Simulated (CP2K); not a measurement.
CaO2:

```
CELL_PARAMETERS angstrom
4.08084 0.00000 0.00000
1.44413 3.81677 0.00000
-2.76249 -1.90839 2.31948
ATOMIC_POSITIONS crystal
Ca 0.50000 0.50000 0.00000
O 0.11205 0.11205 0.00000
O 0.88795 0.88795 0.00000
```

The cell comes from a database or a generator and needn't be the stable form of this composition.

Base run:

- Program: CP2K 2026.2
- Functional: LDA
- Potentials or basis: POTENTIAL_UZH Ca GTH-PBE-q10, O GTH-PBE-q6; TZVP-MOLOPT-PBE-GTH basis
- Density cutoff: 11565 eV
- k mesh: 11 × 11 × 11
- Occupations: fermi-dirac, width 0.05 eV
- Spin: no spin polarisation

Its results: band gap on the k mesh 2.67 eV, indirect (least direct gap 2.84 eV); pressure -4.5 GPa; largest force 0.003 eV/Å.

Problem. The run is repeated on the same cell with these changes: functional from LDA to RPBE. What comes out?

Solution. Band gap on the k mesh 3.04 eV, indirect (least direct gap 3.19 eV); pressure 8.2 GPa; largest force 0.389 eV/Å.

RPBE binds less tightly than LDA, so the same cell stands under more pressure.

Caveats: the potentials were made for another functional, which shifts forces and pressure; the basis of atomic orbitals isn't converged, which shifts pressures, moduli and gaps; an odd mesh through Γ misses points on the zone boundary, where band edges often lie (some runs).

Wall time of the runs with 3 atoms in the input: LDA band structure, 62 s; RPBE single point, 71 s. They ran on one thread of Arm Neoverse V2. Launch command of the longer: `OMP_NUM_THREADS=1 cp2k.psmp -i cao2_scf.inp -o cao2_scf.out`. This isn't a like-for-like benchmark. The hosts were shared with other jobs, which can slow a run.
